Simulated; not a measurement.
181Ta nuclear quadrupole resonance in CaTa₂O₆

Cell: a structure deposited in the COD whose atoms were relaxed with PBE, the cell held.

```cif
data_CaTa2O6
_symmetry_space_group_name_H-M 'Pnma'
_symmetry_Int_Tables_number 62
_cell_length_a 11.0680
_cell_length_b 7.5050
_cell_length_c 5.3780
_cell_angle_alpha 90.000
_cell_angle_beta 90.000
_cell_angle_gamma 90.000
loop_
_atom_site_label
_atom_site_type_symbol
_atom_site_symmetry_multiplicity
_atom_site_Wyckoff_symbol
_atom_site_fract_x
_atom_site_fract_y
_atom_site_fract_z
Ca Ca 4 c 0.0417 0.2500 0.5422
Ta Ta 8 d 0.1413 0.9943 0.0390
O13 O 8 d 0.9752 0.0423 0.2297
O21 O 8 d 0.2113 0.0627 0.3727
O29 O 4 c 0.1461 0.2500 0.9469
O33 O 4 c 0.1220 0.7500 0.1678
```

One atom of each set is listed.

Method: Kohn–Sham DFT, PBE, plane waves and PAW, scalar-relativistic, 420 eV cutoff, Γ-centred 2×3×4 k-points, Fermi–Dirac smearing 0.02 eV.

181Ta: I = 7/2, Q = 3170 mb (year-2017 value). Static lattice, zero field.

Question: At which frequencies do the 181Ta NQR lines lie?

Answer: For I = 7/2 and η = 0 the lines are |C_Q|/14 times 1, 2 and 3; η shifts the lowest up most.

| site | atoms | V_zz (10²¹ V/m²) | C_Q (MHz) | η | line frequencies (MHz) |
| --- | --- | --- | --- | --- | --- |
| Ta | 8 | -9.59 | -735 | 0.86 | 96.5, 126.1, 144.9 |

Without spin–orbit coupling the gradients at and beside Ta can be off by some per cent, at some sites by more. With these PAW files V_zz is typically within 2 to 3 % of all-electron values, but misses above 10 % occur on Ta.

The relaxation (8 steps) took 96 s of wall time (5.8 min of CPU time) and 2.4 GiB at its peak, on 4 threads of Intel Xeon 6975P-C (Granite Rapids) (x86_64; 16 cores open to the job, memory cap 8.0 GiB, no GPU), a shared host with a load of 0.5 a core.
